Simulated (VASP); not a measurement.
# Settings for HgS: relaxation of the atoms

HgS, P1 (no. 1), 8 atoms in the cell. PBE, relaxation of the atoms; PAW potentials Hg, S (PBE set). VASP 6.6.1.

Wanted: energy within 1 meV/atom; two shortest distances of each atom within 0.01 Å.

POSCAR:
```
HgS
1.0
    5.8517000000      0.0000000000      0.0000000000
    0.0000000000      5.8517000000      0.0000000000
    0.0000000000      0.0000000000      5.8517000000
Hg S
4 4
Direct
    0.0076370000      0.0049180000      0.0010580000
    0.4881160000      0.5059090000      0.0024310000
    0.4971880000      0.0020700000      0.5014620000
    0.0070280000      0.4955260000      0.5036190000
    0.7448260000      0.7432610000      0.7414380000
    0.2606350000      0.2456600000      0.7436830000
    0.2442880000      0.7421450000      0.2472420000
    0.7502820000      0.2605110000      0.2590650000
```

The series start from Force threshold EDIFFG (eV/Å): -0.02; Electronic threshold EDIFF (eV): 1e-6; Relaxation method: conjugate gradient, POTIM 0.5; Mixing and least electronic steps: default. Each series keeps the choices made before it, and each single choice may use up half of a tolerance.

## Force threshold EDIFFG (eV/Å)

| Force threshold EDIFFG (eV/Å) | Energy less reference (meV/atom) | Two shortest distances of each atom, largest deviation (Å) | SCF iterations | Time (s) |
|---|---|---|---|---|
| -0.1 | 0.2 | 0.010 | 34 | 27 |
| -0.05 | 0.0 | 0.002 | 40 | 33 |
| -0.03 | 0.0 | 0.002 | 44 | 36 |
| -0.02 | 0.0 | 0.002 | 44 | 37 |
| -0.01 | 0.0 | 0.001 | 48 | 40 |
| -0.005 | 0.0 | 0.000 | 51 | 46 |
| -0.002 (reference) | 0.0 | 0.000 | 51 | 45 |

Chosen: -0.05, the loosest value from which every tighter one stays within half of the tolerance.

## Electronic threshold EDIFF (eV)

| Electronic threshold EDIFF (eV) | Energy less reference (meV/atom) | Two shortest distances of each atom, largest deviation (Å) | SCF iterations | Time (s) |
|---|---|---|---|---|
| 0.001 | 0.0 | 0.002 | 26 | 26 |
| 0.0001 | 0.0 | 0.001 | 29 | 28 |
| 1e-5 | 0.0 | 0.001 | 33 | 30 |
| 1e-6 | 0.0 | 0.000 | 40 | 33 |
| 1e-7 (reference) | 0.0 | 0.000 | 59 | 48 |

Chosen: 0.001.

## Relaxation method

| Relaxation method | Energy less reference (meV/atom) | Two shortest distances of each atom, largest deviation (Å) | SCF iterations |
|---|---|---|---|
| conjugate gradient, POTIM 0.5 | 0.0 | 0.000 | 26 |
| conjugate gradient, POTIM 0.2 | 0.0 | 0.004 | 27 |
| conjugate gradient, POTIM 1.0 | 0.0 | 0.002 | 20 |
| quasi-Newton, POTIM 0.5 | 0.0 | 0.004 | 19 |
| quasi-Newton, POTIM 0.3, 10 steps kept | 0.0 | 0.003 | 22 |
| quasi-Newton, POTIM 0.5, at least 5 electronic steps | 0.0 | 0.004 | 25 |
| damped dynamics, POTIM 0.2, SMASS 0.4 | 0.0 | 0.003 | 43 |
| damped dynamics, POTIM 0.4, SMASS 0.8 | 0.0 | 0.005 | 28 |
| velocity quench, POTIM 0.1 | 0.0 | 0.004 | 28 |

Chosen: quasi-Newton, POTIM 0.5; it ran faster than the first row here, though the host's load varied.

## Mixing and least electronic steps

| Mixing and least electronic steps | Energy less reference (meV/atom) | Two shortest distances of each atom, largest deviation (Å) | SCF iterations | Time (s) |
|---|---|---|---|---|
| default | 0.0 | 0.000 | 19 | 22 |
| MAXMIX 40 | 0.0 | 0.001 | 20 | 19 |
| NELMIN 4 | 0.0 | 0.001 | 22 | 20 |
| NELMIN 4, MAXMIX 40 | 0.0 | 0.001 | 22 | 23 |
| ALGO Fast | 0.0 | 0.002 | 26 | 27 |

Chosen: default; no other choice that stays within half of the tolerance saves 30 % of the time.

## All choices together

| Input | Energy less reference (meV/atom) | Two shortest distances of each atom, largest deviation (Å) |
|---|---|---|
| program defaults (naive) | 0.0 | 0.003 |
| chosen settings | 0.0 | 0.004 |
| reference settings throughout | 0.0 | 0.000 |

The tolerance is met.

## The input

INCAR:
```
ALGO = Normal
EDIFF = 0.001
EDIFFG = -0.05
ENCUT = 300
IBRION = 1
ISIF = 2
ISMEAR = 0
KPAR = 4
LASPH = True
LCHARG = False
LREAL = False
LWAVE = False
NELM = 100
NSW = 150
POTIM = 0.5
PREC = Normal
SIGMA = 0.05
```

KPOINTS:
```
k-points
0
Gamma
  3 3 3
```

Commands:
```
cat potpaw_PBE.64/Hg/POTCAR potpaw_PBE.64/S/POTCAR > POTCAR
mpirun -np 4 vasp_std > vasp.out
```

The naive input happens to agree within the tolerance here, in 26 s.

Limits: the start was distorted on purpose (atoms moved at random), so the space group given is the start's and not the crystal's.

The chosen input took VASP 6.6.1 22 s on 4 cores (Intel Xeon Platinum 8259CL @ 2.50GHz (Skylake/Cascade Lake)), a shared host.

## An input that fails: ionic step far too long

VASP's message: internal error in: us.F  at line: 1398 internal ERROR SETYLM_AUG: 11 -54 19 19 10 1 -55 If you are not a developer, you should not encounter this problem. Please submit a bug report.

Changes against the starting input:
```
- NELM = 100
- IBRION = 2
- NSW = 150
- POTIM = 0.5
+ NELM = 60
+ IBRION = 3
+ NSW = 30
+ POTIM = 5.0
+ SMASS = 0.4
```
